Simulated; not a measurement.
## BaAlGeH (P3m1), comparing deformations

Theory: DFT r2SCAN, scalar-relativistic, plane waves, PAW. The runs took a 500 eV cutoff, a Γ-centred 6×6×6 mesh and Gaussian smearing (0.05 eV). No spin polarisation. Energies are free energies at this smearing, counted from the undisturbed cell; pressure is positive in compression.

The starting cell (as given, not relaxed at this level; it stands at 0.3 GPa):

```xyz
4
Lattice="4.3448 0.0000 0.0000 -2.1724 3.7627 0.0000 0.0000 0.0000 5.2161" Properties=species:S:1:pos:R:3 pbc="T T T"
Ba    2.1724    3.7627    0.0000
Al    2.1724    1.2542    2.8141
Ge    0.0000    2.5085    2.3738
H     2.1724    1.2542    4.5395
```

The cell is strained by ε times a Voigt pattern (xx, yy, zz, yz, xz, xy; engineering shear) with fractional coordinates fixed. τ = (1/V0) dE/dε comes from the stress tensor. Of each scan, only the three points used here are listed.

| pattern | ε | τ (GPa) |
| --- | --- | --- |
| (0, 0, 1, 0, 0, 0) | -0.0250 | -3.06 |
| (0, 0, 1, 0, 0, 0) | 0.0000 | -0.51 |
| (0, 0, 1, 0, 0, 0) | 0.0250 | 1.65 |
| (1, 1, 0, 0, 0, 0) | -0.0250 | -9.27 |
| (1, 1, 0, 0, 0, 0) | 0.0000 | -0.53 |
| (1, 1, 0, 0, 0, 0) | 0.0250 | 6.58 |
| (0, 1, 0, 0, 0, 0) | -0.0050 | -0.96 |
| (0, 1, 0, 0, 0, 0) | 0.0000 | -0.26 |
| (0, 1, 0, 0, 0, 0) | 0.0050 | 0.41 |

Which constants do the scans give, and which deformation costs least for the same size of strain tensor?

The slope dτ/dε at zero (parabola through three points) is pᵀCp: (0, 0, 1, 0, 0, 0) gives C33 = 94 GPa; (1, 1, 0, 0, 0, 0) gives C11 + C22 + 2 C12 = 317 GPa; (0, 1, 0, 0, 0, 0) gives C22 = 136 GPa. The size of the strain tensor, ε:ε, is ε² times 1.0, 2.0, 1.0. Per unit of it the stiffnesses are 94, 158, 136 GPa, so (0, 0, 1, 0, 0, 0) is the softest of these: at ε:ε = (1 %)² the quadratic term costs 0.63 meV/atom against 1.05 for the stiffest. These are clamped-ion values.

Forces appear on the atoms along this scan, and letting them relax would lower the energy and soften the response.

Timing: 49 of the runs behind this (r2SCAN single point; inputs of 4 atoms) needed 13 to 36 s of wall time each (median 15 s), on one thread of Arm Neoverse V1. Launch command: `dft run input.yaml --threads 1 --pin off --max-ram 2560MiB --backend cpu --events-out ev --progress --plain --runs-dir out`. The hosts were shared, and the program was a development build.
